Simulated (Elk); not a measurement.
## CdO (Monteponite): equation of state with PBEsol

Crystal: CdO (Monteponite).

```
CELL_PARAMETERS angstrom
0.00000 2.34950 2.34950
2.34950 0.00000 2.34950
2.34950 2.34950 0.00000
ATOMIC_POSITIONS crystal
Cd 0.00000 0.00000 0.00000
O 0.50000 0.50000 0.50000
```

| Quantity | Value |
| --- | --- |
| Program | Elk 11.2.3 (patched build) |
| Task | equation of state |
| Functional | PBEsol |
| Potentials or basis | APW+lo converged |
| rgkmax | 10 |
| k mesh | 10 × 10 × 10 |
| Occupations | fermi-dirac, width 0.05 eV |
| Spin | no spin polarisation |
| Muffin-tin radii | O 1.7, Cd 2.45 bohr |
| gmaxvr | 20 |
| lmaxapw | 10 |
| lmaxo | 8 |
| nrmtscf | 1.5 |
| nxlo | 2 |
| lorbcnd | yes |
| nempty | 8 |
| epspot | 1e-06 |
| epsengy | 1e-05 |
| maxscl | 120 |
| tforce | yes |

```json
{"Equilibrium volume": "12.89 Å³/atom", "Bulk modulus": "145 GPa", "Pressure derivative of the bulk modulus": "4.8"}
```

Energy against volume, from the lowest point:
| volume (Å³/atom) | energy (meV/atom) |
| --- | --- |
| 12.191 | 18.97 |
| 12.451 | 7.09 |
| 12.710 | 0.98 |
| 12.970 | 0.00 |
| 13.229 | 3.59 |
| 13.488 | 11.24 |
| 13.748 | 22.53 |

All runs of the series together: 6.3 min on 2 threads of Intel(R) Xeon(R) Platinum 8488C (Sapphire Rapids), with other jobs on the host.
